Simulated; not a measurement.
The system is CuPt.

```xyz
2
Lattice="1.3623 0.7865 4.2445 -1.3623 0.7865 4.2445 0.0000 -1.5730 4.2445" Properties=species:S:1:pos:R:3 pbc="T T T"
Pt    0.0000    0.0000    6.3667
Cu    0.0000    0.0000    0.0000
```

The cell comes from a database or a generator and needn't be the stable form of this composition.

Base run:

- Program: an electronic-structure code
- Functional: r2SCAN
- Potentials or basis: built-in PAW
- Cutoff: 500 eV (not typed: the program's choice for these potentials)
- k mesh: 11 × 11 × 11
- Occupations: fermi-dirac, width 0.05 eV
- Spin: spin-orbit coupling, no magnetisation

Its results: band gap on the k mesh none (metal or under the smearing width); pressure -0.8 GPa.

Task: The run is repeated on the same cell with these changes: spin from spin-orbit coupling, no magnetisation to no spin polarisation; potential files from those of the base run to others of the same set. What comes out?

Result: Band gap on the k mesh none (metal or under the smearing width); pressure -0.4 GPa.

Caveats: the PAW data sets come from PBE, with cores solved anew for the run's functional, which leaves a small shift of forces and pressure; spin-orbit coupling is left out, which moves the levels of the heavy elements (some runs).

Wall time of the runs with 2 atoms in the input: r2SCAN band structure, 9.1 s; r2SCAN band structure with spin-orbit coupling, 68 s. They ran on 2 threads of Arm Neoverse V2. The times give a sense of scale, and aren't a controlled comparison. The hosts were shared, and the program was a development build.
